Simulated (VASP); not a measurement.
CeO2 under changes of volume

One of the cells (13.439 Å³/atom); the others are scaled copies at fixed shape and fractional positions:

```xyz
3
Lattice="0.0000 2.7216 2.7216 2.7216 0.0000 2.7216 2.7216 2.7216 0.0000" Properties=species:S:1:pos:R:3 pbc="T T T"
Ce    0.0000    0.0000    0.0000
O     4.0823    4.0823    4.0823
O     1.3608    1.3608    1.3608
```

| Quantity | Value |
| --- | --- |
| Program | VASP 6.6.1 |
| Functional | PBE |
| Potentials or basis | VASP PAW PBE potentials, release 64 (Ce, O) |
| Cutoff | 520 eV |
| k mesh | 9 × 9 × 9 |
| Occupations | fermi-dirac, width 0.05 eV |
| Spin | collinear spin, ferromagnetic start |
| Starting moments | [1.0, 0.0, 0.0] μB |

```tsv
volume (Å³/atom)	energy over the lowest point (meV/atom)	pressure (GPa)	gap on the mesh (eV)
12.385	?	?	?
12.648	42.07	14.7	2.14
12.912	21.28	10.0	2.08
13.439	0.94	2.0	1.96
13.702	0.00	-1.4	1.90
13.966	4.38	-4.4	1.85
```

Problem. What does the run at 12.385 Å³/atom give?

Solution. Energy over the lowest point 70.97 meV/atom; pressure 19.9 GPa; gap on the mesh 2.20 eV.

Worked out: A Birch-Murnaghan fit of order 3 (a polynomial in V^(-2/3)) to the other rows has its minimum at 13.61 Å³/atom with B0 = V·E''(V) = 174 GPa and B' = 4.3. It gives 70.88 meV/atom at 12.385 Å³/atom, against the run's 70.97, and -dE/dV = 20.2 GPa, against 19.9. A straight line through the other rows of the gap, of slope -2.95 eV per unit of ln V, extrapolates to 2.20 eV, against the run's 2.20.

Energies are extrapolated to zero smearing.

Caveats: the magnetic or orbital state may not be the lowest; spin-orbit coupling is left out, which moves the levels of the heavy elements; an odd mesh through Γ misses points on the zone boundary, where band edges often lie; without U or exact exchange the f levels are misplaced, which can shift volumes.

Time and hardware: 6 timed runs behind this (PBE equation of state; inputs of 3 atoms) took 55 s to 1.7 min of wall time each (median 73 s), on one MPI rank of AMD EPYC 9R45 (Zen 5). Launch command: `mpirun -np 1 vasp_std > vasp.out`. The hosts were shared, so the times are rough.
